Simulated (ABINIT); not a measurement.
A run of ABINIT 10.8.3 (patched build) is set up as follows.

run.abi

```
# Datasets: one volume each
ndtset 7
getwfk -1
scalecart1 3*0.9795861087
scalecart2 3*0.9864848297
scalecart3 3*0.9932883884
scalecart4 3*1.0000000000
scalecart5 3*1.0066227096
scalecart6 3*1.0131594038
scalecart7 3*1.0196128224

# Pseudopotentials
pp_dirpath "./"
pseudos "Nb.GGA_PBE-JTH.xml, C.GGA_PBE-JTH.xml"

# Structure
acell 3*1.0
rprim
     0.0000000000     4.2226875118     4.2226875118
     4.2226875118     0.0000000000     4.2226875118
     4.2226875118     4.2226875118     0.0000000000
ntypat 2
znucl 41 6
natom 2
typat 1 2
xred
     0.0000000000     0.0000000000     0.0000000000
     0.5000000000     0.5000000000     0.5000000000

# Plane-wave basis
ecut 707.496042 eV
pawecutdg 48.0

# k points
kptopt 1
ngkpt 10 10 10
nshiftk 1
shiftk 0.0 0.0 0.0

# Exchange and correlation
ixc -116133

# Bands and occupations
nband 13
occopt 3
tsmear 0.05 eV

# SCF cycle
nstep 100
tolvrs 1.0e-9

# Output
iomode 3
prtwf 1
prtden 0
prteig 0
prtebands 0
```

Potentials or basis: JTH PAW PBE v2.0.

Launch:

```console
$ abinit run.abi > log 2>&1
```

Question: What does it give for the equilibrium volume?

Answer: 11.01 Å³/atom.

Question: Predict the bulk modulus.

Answer: 321 GPa.

Question: Predict the pressure derivative of the bulk modulus.

Answer: 4.2.

Energy against volume, from the lowest point:
```csv
volume (Å³/atom),energy (meV/atom)
10.488,26.05
10.711,7.81
10.934,0.00
11.158,1.56
11.381,11.56
11.604,29.15
11.827,53.58
```

Caveat: pressures at fixed basis lie under the slope of the energies; the PAW data sets were made with another functional, which shifts forces and pressure a little.

Timing: the PBEsol equation of state behind this (2 atoms in its input) took 2.2 min on one thread of Arm Neoverse V2. The host was shared, so the time is rough.
